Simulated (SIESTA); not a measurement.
Crystal: MgTe.

```
Te Mg
1.0
     4.52000    0.00000    0.00000
    -2.26000    3.91443    0.00000
     0.00000    0.00000    7.33000
Te Mg
2 2
Direct
  0.66667 0.33333 0.88500
  0.33333 0.66667 0.38500
  0.66667 0.33333 0.50000
  0.33333 0.66667 0.00000
```

Base run:

| Quantity | Value |
| --- | --- |
| Program | SIESTA 5.4.2 |
| Functional | AM05 |
| Potentials or basis | PseudoDojo 0.4 standard (PBEsol files) |
| Basis | DZP (energy shift 0.003 Ry; two zetas on semicore shells) |
| Grid cutoff | 800 Ry |
| Energy shift | 0.003 Ry |
| k mesh | 7 × 7 × 4 |
| Occupations | fermi-dirac, width 0.05 eV |
| Spin | no spin polarisation |

Its results: band gap on the k mesh 2.52 eV, direct; pressure 2.1 GPa; largest force 0.269 eV/Å.

Task: After a change of settings the same cell gave: band gap on the k mesh 2.35 eV, direct; pressure 0.4 GPa; largest force 0.262 eV/Å. Which change was it?
A. functional from AM05 to RPBE; potentials or basis from PseudoDojo 0.4 standard (PBEsol files) to PseudoDojo 0.4 standard (PBE files)
B. functional from AM05 to WC
C. functional from AM05 to LDA; potentials or basis from PseudoDojo 0.4 standard (PBEsol files) to PseudoDojo 0.4 standard (LDA files)
D. functional from AM05 to BLYP; potentials or basis from PseudoDojo 0.4 standard (PBEsol files) to PseudoDojo 0.4 standard (PBE files)

Result: C.

Caveats: spin-orbit coupling is left out, which moves the levels of the heavy elements; an odd mesh through Γ misses points on the zone boundary, where band edges often lie; the basis of atomic orbitals isn't converged, which shifts pressures, moduli and gaps; the potentials were made for another functional, which shifts forces and pressure (some runs).

Run times: 9 timed runs behind this (inputs of 4 atoms) took 47 to 60 s of wall time each (median 56 s), on one thread of AMD EPYC 7R43 (Zen 3). For example: LDA single point, 47 s; BLYP single point, 55 s; WC single point, 55 s; RPBE single point, 56 s; PBE single point, 57 s; PBEsol single point, 57 s. This isn't a like-for-like benchmark. The hosts were shared, so the times are rough.
